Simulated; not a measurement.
**MnNi3: the effect of functional**

MnNi3:

```
Ni Mn
1.0
     3.54444    0.00000    0.00000
     0.00000    3.54444    0.00000
     0.00000    0.00000    3.54444
Ni Mn
3 1
Cartesian
  1.7722 1.7722 0.0000
  1.7722 0.0000 1.7722
  0.0000 1.7722 1.7722
  0.0000 0.0000 0.0000
```

The cell isn't the ideal one: volume scaled by 0.96.

Alike in all runs:

| Item | Value |
| --- | --- |
| Program | unnamed code |
| Task | single point |
| Potentials or basis | all-electron LAPW, scalar-relativistic |
| Basis error allowed | 0.002 eV/atom |
| k mesh | 7 × 7 × 7 |
| Occupations | fermi-dirac, width 0.05 eV |
| Spin | collinear spin, ferromagnetic start |
| Starting moments | [1.0, 1.0, 1.0, 4.0] μB |

| functional | cutoff | pressure (GPa) | moment (μB) |
| --- | --- | --- | --- |
| LDA | 283 eV (chosen from the basis error) | -14.9 | 4.41 |
| PBEsol | 282 eV (chosen from the basis error) | ? | ? |
| r2SCAN | 282 eV (chosen from the basis error) | 0.4 | 5.47 |

Task: What does the run with functional PBEsol give?

Result: Pressure -6.6 GPa; moment 4.66 μB.

Wall-clock times with 4 atoms in the input: LDA single point, 5.5 s; PBEsol single point, 6 s; r2SCAN single point, 11 s. They ran on 4 threads of Intel Xeon 6975P-C (Granite Rapids). Each time covers all that its run computed. The hosts were shared, and the program was a development build.
